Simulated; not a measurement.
Input, command and steps of a relaxation.

```yaml
crystal:
  lattice:
    - [3.2928726477, 0.0, 0.0]
    - [0.0, 3.2928726477, 0.0]
    - [0.0, 0.0, 3.2407083285]
  atoms:
    - { symbol: Sc, position: [0.5, 0.5, 0.5] }
    - { symbol: Pt, position: [0.0, 0.0, 0.0] }
basis:
  ecutwfc: 420
kpoints:
  mp_grid: { grid: [16, 16, 16] }
hamiltonian:
  xc: pbesol
scf:
  occupations: { method: gaussian, width: 0.1 }
output:
  forces: true
  stress: true
  eigenvalues: true
relax:
  adjacent_minimum: "off"
  f_tol: 0.008
  max_steps: 40
  cell: { stress_tol: 0.015, fix: [a, b, gamma] }
```

```bash
dft run input.yaml --threads 1 --pin off --max-ram 2560MiB --backend cpu --events-out ev --progress --plain --runs-dir out
```

Level of theory: DFT PBEsol, scalar-relativistic, plane waves, PAW.

Of 5 frames 4 are shown, positions in Å and forces in eV/Å; the SCF threshold varies from step to step. Steps run on the plane waves of an earlier cell, with a Pulay correction in the pressure. The basis is chosen afresh for the last frame, the zero of the energies, and at times for earlier ones too; energy and pressure can step there, also at an unchanged geometry. Where two frames share a geometry here, they differ by under 2 meV/atom and 0.3 GPa. The mark taken_back stands on steps that the optimiser undid.

```xyz
2
Lattice="3.2929 0.0000 0.0000 0.0000 3.2929 0.0000 0.0000 0.0000 3.2407" Properties=species:S:1:pos:R:3:forces:R:3 pbc="T T T" step=1 free_energy_over_end_meV_per_atom=0.43 pressure_GPa=-2.16
Sc    1.6464    1.6464    1.6204    0.0000    0.0000    0.0000
Pt    0.0000    0.0000    0.0000    0.0000    0.0000    0.0000
2
Lattice="3.2929 0.0000 0.0000 0.0000 3.2929 0.0000 0.0000 0.0000 3.1961" Properties=species:S:1:pos:R:3:forces:R:3 pbc="T T T" step=2 free_energy_over_end_meV_per_atom=0.62 pressure_GPa=-0.08 taken_back
Sc    1.6464    1.6464    1.5980    0.0000    0.0000    0.0000
Pt    0.0000    0.0000    0.0000    0.0000    0.0000    0.0000
2
Lattice="3.2929 0.0000 0.0000 0.0000 3.2929 0.0000 0.0000 0.0000 3.2205" Properties=species:S:1:pos:R:3:forces:R:3 pbc="T T T" step=3 free_energy_over_end_meV_per_atom=-0.02 pressure_GPa=-1.23
Sc    1.6464    1.6464    1.6102    0.0000    0.0000    0.0000
Pt    0.0000    0.0000    0.0000    0.0000    0.0000    0.0000
2
Lattice="3.2929 0.0000 0.0000 0.0000 3.2929 0.0000 0.0000 0.0000 3.2210" Properties=species:S:1:pos:R:3:forces:R:3 pbc="T T T" step=5 free_energy_over_end_meV_per_atom=0.00 pressure_GPa=-1.26
Sc    1.6464    1.6464    1.6105    0.0000    0.0000    0.0000
Pt    0.0000    0.0000    0.0000    0.0000    0.0000    0.0000
```

Time: 75 s on 1 thread of Intel(R) Xeon(R) Platinum 8259CL CPU @ 2.50GHz (Skylake/Cascade Lake) (shared host), peak memory 0.6 GiB.

Spin–orbit coupling is left out, which can shift energies with elements as heavy as these.